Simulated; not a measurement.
**TaRu: the effect of functional**

The system is TaRu.

```
CELL_PARAMETERS angstrom
3.16561 0.00000 0.00000
0.00000 3.16561 0.00000
0.00000 0.00000 3.16561
ATOMIC_POSITIONS crystal
Ta 0.50000 0.50000 0.50000
Ru 0.00000 0.00000 0.00000
```

The cell isn't the ideal one: volume scaled by 0.98.

Alike in all runs:

```yaml
Program: an electronic-structure code
Task: single point
Potentials_or_basis: built-in PAW
k_mesh: 8 × 8 × 8
Occupations: fermi-dirac, width 0.05 eV
Spin: no spin polarisation
```

**Question.** One run gave: pressure -11.3 GPa. Which functional did it use?
A. PBEsol
B. r2SCAN
C. LDA

**Answer.** C.

```tsv
functional	cutoff	pressure (GPa)
LDA	420 eV (not typed: the program's choice for these potentials)	-11.3
PBEsol	420 eV (not typed: the program's choice for these potentials)	-6.0
r2SCAN	500 eV (not typed: the program's choice for these potentials)	-2.5
```

Caveats: the PAW data sets come from PBE, with cores solved anew for the run's functional, which leaves a small shift of forces and pressure.

Wall-clock times with 2 atoms in the input: LDA single point, 4.5 s; PBEsol single point, 5.1 s; r2SCAN single point, 11 s. They ran on 2 threads of Intel Xeon at 2.5 GHz (Skylake/Cascade Lake). Each time covers all that its run computed. The hosts were shared, so the times are rough. The program was a development build.
